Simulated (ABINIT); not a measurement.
# MnPd (P1) in ABINIT: single point with PBE

Aim: the single point of MnPd with PBE.

Everything below comes from runs of ABINIT 10.8.3 (patched build). Logs are shortened: lines on timing, memory, paths and dates and some standing lists are left out, and cuts for length are marked. The log counts tension as positive stress, the text compression.

### Step 1. The cell of the first run

The typed cell holds 2 atoms: a = 2.877 Å, b = 2.877 Å, c = 3.585 Å, α = 90.00°, β = 90.00°, γ = 90.00°.

### Step 2. Single point, PBE, collinear spin, ferromagnetic start (atoms moved at random, drawn with an rms of 0.05 Å)

Contents of run.abi:

```
pp_dirpath "./"
pseudos "Pd.GGA_PBE-JTH.xml, Mn.GGA_PBE-JTH.xml"

acell 3*1.0 Angstrom
rprim
     2.8770000000     0.0000000000     0.0000000000
     0.0000000000     2.8770000000     0.0000000000
     0.0000000000     0.0000000000     3.5850000000
ntypat 2
znucl 46 25
natom 2
typat 1 2
xred
     0.5019360000     0.5118680000     0.4943790000
     0.0065900000     0.0060000000    -0.0074600000
chkprim 0
chksymtnons 0
tolsym 1.0e-6

ecut 23.0
pawecutdg 45.0

kptopt 1
ngkpt 9 9 8
nshiftk 1
shiftk 0.0 0.0 0.0

ixc 11

nband 22
occopt 3
tsmear 0.05 eV

nsppol 2
spinat
     0.0000000000     0.0000000000     0.0000000000
     0.0000000000     0.0000000000     4.0000000000

nstep 100
tolvrs 1.0e-9

iomode 3
prtwf 0
prtden 0
prteig 0
prtebands 0
enunit 1
```

Potentials or basis: JTH PAW PBE v2.0.

Run with:

```
> abinit run.abi > log 2>&1
```

run.abo:

```text
.Version 10.8.3 of ABINIT
 Symmetries : space group P1 (#  1); Bravais aP (primitive triclinic)
================================================================================
 Values of the parameters that define the memory need of the present run
     intxc =       0    ionmov =       0      iscf =      17    lmnmax =      18
     lnmax =       6     mgfft =      30  mpssoang =       3    mqgrid =    3001
     natom =       2  nloc_mem =       2    nspden =       2   nspinor =       1
    nsppol =       2      nsym =       1    n1xccc =       1    ntypat =       2
    occopt =       3   xclevel =       2
       mpw =        1076          nfft =       17280          nkpt =         325
 PAW method is used; the additional fine FFT grid is defined by:
   mgfftf=        45    nfftf =     58320
================================================================================
================================================================================

--------------------------------------------------------------------------------
------------- Echo of variables that govern the present computation ------------
--------------------------------------------------------------------------------
 -outvars: echo values of preprocessed input variables --------
            acell      1.8897261259E+00  1.8897261259E+00  1.8897261259E+00 Bohr
              amu      1.06420000E+02  5.49380500E+01
          chkprim           0
      chksymtnons           0
             ecut      2.30000000E+01 Hartree
           enunit           1
                       outvar_i_n : Printing only first  50 k-points.
              ixc          11
                       outvar_i_n : Printing only first  50 k-points.
         kptrlatt        9    0    0      0    9    0      0    0    8
          kptrlen      4.89306786E+01
            natom           2
            nband          22
            ngfft          24      24      30
          ngfftdg          36      36      45
             nkpt         325
           nspden           2
           nsppol           2
            nstep         100
             nsym           1
           ntypat           2
                       prtocc : prtvol=0, do not print more k-points.
                       1.000000  1.000000  1.000000  1.000000  1.000000  1.000000
                       1.000000  1.000000  1.000000  1.000000  1.000000  1.000000
                       1.000000  1.000000  1.000000  1.000000  1.000000  0.000000
                       0.000000  0.000000  0.000000  0.000000
                       1.000000  1.000000  1.000000  1.000000  1.000000  1.000000
                       1.000000  1.000000  1.000000  1.000000  1.000000  1.000000
                       1.000000  1.000000  1.000000  1.000000  1.000000  0.000000
                       0.000000  0.000000  0.000000  0.000000
                       1.000000  1.000000  1.000000  1.000000  1.000000  1.000000
                       1.000000  1.000000  1.000000  1.000000  1.000000  1.000000
                       1.000000  1.000000  1.000000  1.000000  1.000000  0.000000
                       0.000000  0.000000  0.000000  0.000000
                       1.000000  1.000000  1.000000  1.000000  1.000000  1.000000
                       1.000000  1.000000  1.000000  1.000000  1.000000  1.000000
                       1.000000  1.000000  1.000000  1.000000  1.000000  0.000000
[... 372 lines left out ...]
    2     -0.05221178930720     0.06970527999696     0.04116900632899
 frms,max,avg= 5.5617096E-02 6.9705280E-02   1.350E-03 -5.668E-05 -2.885E-03 e/A
 length scales=  1.889726125908  1.889726125908  1.889726125908 bohr
              =  1.000000000000  1.000000000000  1.000000000000 angstroms
 Fermi (or HOMO) energy (eV) =   9.84021   Average Vxc (eV)= -12.01600
 Eigenvalues (   eV  ) for nkpt= 325  k points, SPIN UP:
 kpt#   1, nband= 22, wtk=  0.00154, kpt=  0.0000  0.0000  0.0000 (reduced coord)
 -74.90686  -71.27811  -40.68654  -40.56608  -40.56592  -39.96682  -39.96483  -39.96469
   1.89621    4.43908    4.64757    6.61503    6.61692    7.37161    7.62235    8.38274
   9.02943    9.29551    9.29778   13.68685   20.19580   20.19658
 prteigrs : prtvol=0 or 1, do not print more k-points.

 Eigenvalues (   eV  ) for nkpt= 325  k points, SPIN DOWN:
 kpt#   1, nband= 22, wtk=  0.00154, kpt=  0.0000  0.0000  0.0000 (reduced coord)
 -74.57798  -67.02595  -40.32712  -40.22479  -40.22468  -35.81667  -35.80811  -35.80809
   2.36966    5.21938    5.35504    7.51820    7.51955    8.35181   10.47722   11.36053
  12.31393   12.34272   12.34427   14.21805   20.79586   20.79674
 prteigrs : prtvol=0 or 1, do not print more k-points.

--- !EnergyTerms
iteration_state     : {dtset: 1, }
comment             : Components of total free energy in Hartree
kinetic             :  2.56643467991788E+01
hartree             :  3.74643479202584E+01
xc                  : -7.98011872667185E+00
Ewald energy        : -1.70067896456395E+02
psp_core            :  1.24219503399752E+01
local_psp           : -1.13203835150693E+02
PAW spherical_terms : -1.79498045399146E+01
internal            : -2.33651009814262E+02
'-kT*entropy'       : -2.32778085610571E-04
total_energy        : -2.33651242592348E+02
total_energy_eV     : -6.35797420903378E+03
...

--- !EnergyTermsDC
iteration_state     : {dtset: 1, }
comment             : '"Double-counting" decomposition of free energy'
band_energy         : -2.35388722083142E+01
Ewald energy        : -1.70067896456395E+02
psp_core            :  1.24219503399752E+01
xc_dc               : -3.56993985779979E+01
PAW spherical_terms : -1.67667918547963E+01
internal            : -2.33651008757528E+02
'-kT*entropy'       : -2.32778085610571E-04
total_energy_dc     : -2.33651241535614E+02
total_energy_dc_eV  : -6.35797418027858E+03
...

--- !EnergyTermsWithPAWCore
iteration_state     : {dtset: 1, }
comment             : 'Components of total free energy, including PAW core contributions'
Total energy        : -6.20467854237904E+03
Total energy DC     : -6.20467854132231E+03
Total energy (eV)   : -1.68837904348826E+05
Total energy DC (eV): -1.68837904320071E+05
...

 Cartesian components of stress tensor (hartree/bohr^3)
  sigma(1 1)= -1.61589633E-04  sigma(3 2)= -2.74558092E-07
  sigma(2 2)= -1.59467297E-04  sigma(3 1)=  1.41907129E-07
  sigma(3 3)=  6.43387721E-06  sigma(2 1)=  4.91472556E-07

-Cartesian components of stress tensor (GPa)         [Pressure=  3.0855E+00 GPa]
- sigma(1 1)= -4.75413114E+00  sigma(3 2)= -8.07777795E-03
- sigma(2 2)= -4.69168985E+00  sigma(3 1)=  4.17505188E-03
- sigma(3 3)=  1.89291203E-01  sigma(2 1)=  1.44596218E-02

== END DATASET(S) ==============================================================
================================================================================

 -outvars: echo values of variables after computation  --------
            acell      1.8897261259E+00  1.8897261259E+00  1.8897261259E+00 Bohr
           etotal     -2.3365124154E+02
            fcart      1.0153576438E-03 -1.3555518743E-03 -8.0060970555E-04
                      -1.0153576438E-03  1.3555518743E-03  8.0060970555E-04
            rprim      2.8770000000E+00  0.0000000000E+00  0.0000000000E+00
                       0.0000000000E+00  2.8770000000E+00  0.0000000000E+00
                       0.0000000000E+00  0.0000000000E+00  3.5850000000E+00
           strten     -1.6158963306E-04 -1.5946729669E-04  6.4338772059E-06
                      -2.7455809180E-07  1.4190712916E-07  4.9147255624E-07
           xangst      1.4440698720E+00  1.4726442360E+00  1.7723487150E+00
                       1.8959430000E-02  1.7262000000E-02 -2.6744100000E-02
             xred      5.0193600000E-01  5.1186800000E-01  4.9437900000E-01
                       6.5900000000E-03  6.0000000000E-03 -7.4600000000E-03
 Calculation completed.
```

Run time: 23 min. Hardware: 1 thread of Arm Neoverse N1, shared host; peak memory 0.46 GiB.

What came out:

- Free energy: -6357.9742 eV
- Largest force: 0.096 eV/Å
- Band gap on the k mesh: none (metal or under the smearing width)
- Net moment: 4.38 μB per cell
- Site moments: Pd +0.35; Mn +3.80 μB
- Valence electrons inside the program's atomic spheres: Pd 16.98; Mn 13.07

Forces on the atoms (eV/Å):
```
Pd   0.052 -0.070 -0.041
Mn  -0.052  0.070  0.041
```

Levels at points of the mesh, in eV from the Fermi level:
Spin up:
| k point | band 17 | band 18 | band 19 | band 20 | band 21 | band 22 |
| --- | --- | --- | --- | --- | --- | --- |
| (0.00, 0.00, 0.00) | -0.81 | -0.54 | -0.54 | 3.85 | 10.36 | 10.36 |
| (0.00, 0.00, 0.50) | -1.82 | -1.71 | -1.57 | -1.51 | 14.99 | 15.50 |
Spin down:
| k point | band 10 | band 11 | band 12 | band 13 | band 14 | band 15 | band 16 | band 17 | band 18 | band 19 |
| --- | --- | --- | --- | --- | --- | --- | --- | --- | --- | --- |
| (0.00, 0.00, 0.00) | -4.62 | -4.49 | -2.32 | -2.32 | -1.49 | 0.64 | 1.52 | 2.47 | 2.50 | 2.50 |
| (0.00, 0.00, 0.50) | -4.15 | -4.11 | -2.21 | -2.21 | -1.53 | -1.36 | -0.06 | 1.53 | 1.53 | 1.87 |

Caveat: the cutoff is too short for stress, so the log's stress isn't used.
